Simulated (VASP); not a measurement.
The system is SiRu.

```
Ru Si
1.0
     2.91612    0.00000    0.00000
     0.00000    2.91612    0.00000
     0.00000    0.00000    2.91612
Ru Si
1 1
Direct
  0.00000 0.00000 0.00000
  0.50000 0.50000 0.50000
```

The cell comes from a database or a generator and needn't be the stable form of this composition.

* Program: VASP 6.6.1
* Task: relaxation of cell and atoms
* Functional: optB86b-vdW
* Potentials or basis: VASP PAW PBE potentials, release 64 (Ru_pv, Si)
* Cutoff: 600 eV
* k mesh: 7 × 7 × 7
* Occupations: gaussian, width 0.05 eV
* Spin: spin-orbit coupling, no magnetisation

At the start: pressure 4.8 GPa; volume 12.40 Å³/atom.

Problem. Where does the relaxation end?

Solution. Over 3 steps the energy falls by 3.3 meV/atom and the volume is 12.62 Å³/atom (+1.8 %); space group Pm-3m (No. 221, to 0.05 Å).

Step by step:
```
step  energy change (eV)  largest force (eV/Å)  pressure (GPa)  volume (Å³)
   1              0.0000                0.0000            4.85        24.80
   2              0.0193                0.0000           -8.66        26.17
   3             -0.0066                0.0000           -0.04        25.25
```

Final structure:
```yaml
crystal:
  lattice:
    - [2.93365, 0.00000, 0.00000]
    - [0.00000, 2.93365, 0.00000]
    - [0.00000, 0.00000, 2.93365]
  atoms:
    - { symbol: Ru, position: [0.00000, 0.00000, 0.00000] }
    - { symbol: Si, position: [0.50000, 0.50000, 0.50000] }
```

Caveat: the PAW data sets were made with another functional, which shifts forces and pressure a little.

The optB86b-vdW cell relaxation with spin-orbit coupling behind this (2 atoms in its input) took 2.4 min of wall time on one MPI rank of Intel Xeon Platinum 8559C (Emerald Rapids). Launch command: `mpirun -np 1 vasp_ncl > vasp.out`. The host was shared with other jobs, which can slow a run.
